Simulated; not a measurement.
Crystal: P2W.

```
CELL_PARAMETERS angstrom
1.58245 -5.57995 0.00000
1.58245 5.57995 0.00000
0.00000 0.00000 4.97320
ATOMIC_POSITIONS crystal
W 0.09314 0.90686 0.50000
W 0.90686 0.09314 0.00000
P 0.29800 0.70200 0.30030
P 0.70200 0.29800 0.80030
P 0.42990 0.57010 0.61670
P 0.57010 0.42990 0.11670
```

Base run:

| Quantity | Value |
| --- | --- |
| Program | unnamed code |
| Functional | PBEsol |
| Potentials or basis | built-in PAW |
| Cutoff | 420 eV (not typed: the program's choice for these potentials) |
| k mesh | 9 × 9 × 6 |
| Occupations | fermi-dirac, width 0.05 eV |
| Spin | no spin polarisation |
| Hubbard terms | W d U = 3 eV |

Its results: band gap on the k mesh none (metal or under the smearing width); pressure -2.1 GPa; largest force 0.310 eV/Å.

Question: The run is repeated on the same cell with these changes: hubbard terms from W d U = 3 eV to W d U = 5 eV. What comes out?

Answer: Band gap on the k mesh none (metal or under the smearing width); pressure -1.4 GPa; largest force 0.441 eV/Å.

Caveats: U without spin polarisation on a metal has little footing; the PAW data sets come from PBE, with cores solved anew for the run's functional, which leaves a small shift of forces and pressure; the U is typed as a test and isn't derived for this compound; the density of states is complete only up to the lowest level of the last band computed.

Of two timed runs behind this (inputs of 6 atoms), the shorter took 68 s of wall time and the longer 69 s, on 2 threads of Arm Neoverse V2. Launch command: `dft run input.yaml --threads 2 --pin off --max-ram 5632MiB --backend cpu --events-out ev --progress --plain --runs-dir out`. The hosts were shared, and the program was a development build.
